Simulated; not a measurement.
## Zr₂Ni (I4/mcm): electronic heat capacity and spin susceptibility from the density of states

All numbers below come from an electronic-structure code, DFT PBE, scalar-relativistic, plane waves, PAW.

Cutoff 420 eV; k points 10×10×10 on the computed 6-atom cell (Γ-centred); Gaussian smearing, width 0.10 eV; no spin polarisation.

Relaxed cell: I4/mcm, a = 6.500 Å, b = 6.500 Å, c = 5.240 Å, α = 90.00°, β = 90.00°, γ = 90.00°, 6 atoms in the primitive cell. Whether it is the stable form of this composition wasn't checked.

The density of states at the Fermi level is 7.760 states/eV in the cell of 6 atoms (2 formula units; both spins, tetrahedra on a 15×15×15 mesh).

**Question.** What Sommerfeld coefficient and Pauli susceptibility does this give?

**Answer.** Per formula unit N(E_F) = 3.880 states/eV. γ = (π²/3) k_B² N(E_F) N_A = 2.357 mJ/(mol K²) per state/eV, so γ = 9.1 mJ/(mol K²), a mole of formula units. χ_P = μ_B² N(E_F) N_A = 3.23×10⁻⁵ emu/mol per state/eV gives 12.5×10⁻⁵ emu/mol. This is the bare band result: a measured γ of the same phase is as a rule larger by a factor 1 + λ from phonons and spin fluctuations, the spin part of χ is larger by the Stoner factor, and a measured χ also holds orbital and core terms. N(E_F) at one energy is sensitive to the mesh where the density of states has sharp peaks.

Spin polarisation was left out, and a magnetic state may lie lower.

A ferromagnetic start lost its moments in a first run, so spin was left out; other magnetic orders weren't tried.

Time and hardware: the PBE single point behind this (6 atoms in its input) took 1.8 min on one thread (processor not recorded). Launch command: `dft run input.yaml --threads 1 --pin off --max-ram 2560MiB --backend cpu --events-out ev --progress --plain --runs-dir out`. The program was a development build.
